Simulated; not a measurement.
Input, command and steps of a relaxation.

```yaml
crystal:
  lattice:
    - [-2.1912292138, 3.7953203293, 0.0]
    - [0.0, 0.0, 5.5555727974]
    - [6.5736876414, 3.7953203292, 0.0]
  atoms:
    - { symbol: Pb, position: [0.5, 0.25, 0.1666666667] }
    - { symbol: Pb, position: [1.0, 0.25, 0.6666666667] }
    - { symbol: Pb, position: [0.0, 0.75, 0.3333333333] }
    - { symbol: Pb, position: [0.5, 0.75, 0.8333333333] }
    - { symbol: Pt, position: [0.5, 0.5, 0.5] }
    - { symbol: Pt, position: [0.0, 0.5, 0.0] }
    - { symbol: Pt, position: [0.5, 0.0, 0.5] }
    - { symbol: Pt, position: [0.0, 0.0, 0.0] }
basis:
  ecutwfc: 420
kpoints:
  mp_grid: { grid: [8, 6, 6] }
hamiltonian:
  xc: pbe
scf:
  occupations: { method: gaussian, width: 0.1 }
output:
  forces: true
  stress: true
  eigenvalues: true
relax:
  adjacent_minimum: "off"
  f_tol: 0.015
  max_steps: 60
  cell: { stress_tol: 0.15 }
```

```bash
dft run input.yaml --threads 1 --pin off --max-ram 2560MiB --backend cpu --events-out ev --progress --plain --runs-dir out
```

Theory: DFT PBE, scalar-relativistic, plane waves, PAW.

Of 4 frames 3 are shown, positions in Å and forces in eV/Å; the SCF threshold varies from step to step. Steps run on the plane waves of an earlier cell, with a Pulay correction in the pressure. The basis is chosen afresh for the last frame, the zero of the energies, and at times for earlier ones too; energy and pressure step there, also at an unchanged geometry.

```xyz
8
Lattice="-2.1912 3.7953 0.0000 0.0000 0.0000 5.5556 6.5737 3.7953 0.0000" Properties=species:S:1:pos:R:3:forces:R:3 pbc="T T T" step=1 free_energy_over_end_meV_per_atom=0.04 pressure_GPa=0.04
Pb    0.0000    2.5302    1.3889    0.0111    0.0064    0.0000
Pb    2.1912    6.3255    1.3889    0.0111    0.0064    0.0000
Pb    2.1912    1.2651    4.1667   -0.0111   -0.0064    0.0000
Pb    4.3825    5.0604    4.1667   -0.0111   -0.0064    0.0000
Pt    2.1912    3.7953    2.7778    0.0000    0.0000    0.0000
Pt    0.0000    0.0000    2.7778    0.0000    0.0000    0.0000
Pt    2.1912    3.7953    0.0000    0.0000    0.0000    0.0000
Pt    0.0000    0.0000    0.0000    0.0000    0.0000    0.0000
8
Lattice="-2.1925 3.7975 0.0000 0.0000 0.0000 5.5705 6.5592 3.7870 0.0000" Properties=species:S:1:pos:R:3:forces:R:3 pbc="T T T" step=2 free_energy_over_end_meV_per_atom=0.03 pressure_GPa=-0.10
Pb   -0.0020    2.5305    1.3926   -0.0082   -0.0047    0.0000
Pb    2.1814    6.3227    1.3926   -0.0082   -0.0047    0.0000
Pb    2.1854    1.2617    4.1779    0.0082    0.0047    0.0000
Pb    4.3688    5.0540    4.1779    0.0082    0.0047    0.0000
Pt    2.1834    3.7922    2.7853    0.0000    0.0000    0.0000
Pt    0.0000    0.0000    2.7853    0.0000    0.0000    0.0000
Pt    2.1834    3.7922    0.0000    0.0000    0.0000    0.0000
Pt    0.0000    0.0000    0.0000    0.0000    0.0000    0.0000
8
Lattice="-2.1928 3.7981 0.0000 0.0000 0.0000 5.5632 6.5601 3.7875 0.0000" Properties=species:S:1:pos:R:3:forces:R:3 pbc="T T T" step=4 free_energy_over_end_meV_per_atom=0.00 pressure_GPa=0.01
Pb   -0.0035    2.5300    1.3908    0.0003    0.0002    0.0000
Pb    2.1802    6.3228    1.3908    0.0003    0.0002    0.0000
Pb    2.1871    1.2627    4.1724   -0.0003   -0.0002    0.0000
Pb    4.3708    5.0555    4.1724   -0.0003   -0.0002    0.0000
Pt    2.1837    3.7928    2.7816    0.0000    0.0000    0.0000
Pt    0.0000    0.0000    2.7816    0.0000    0.0000    0.0000
Pt    2.1837    3.7928    0.0000    0.0000    0.0000    0.0000
Pt    0.0000    0.0000    0.0000    0.0000    0.0000    0.0000
```

The run took 4 min on 1 thread of Arm Neoverse V2 (shared host), peak memory 0.96 GiB.

Spin–orbit coupling is left out, which can shift energies with elements as heavy as these.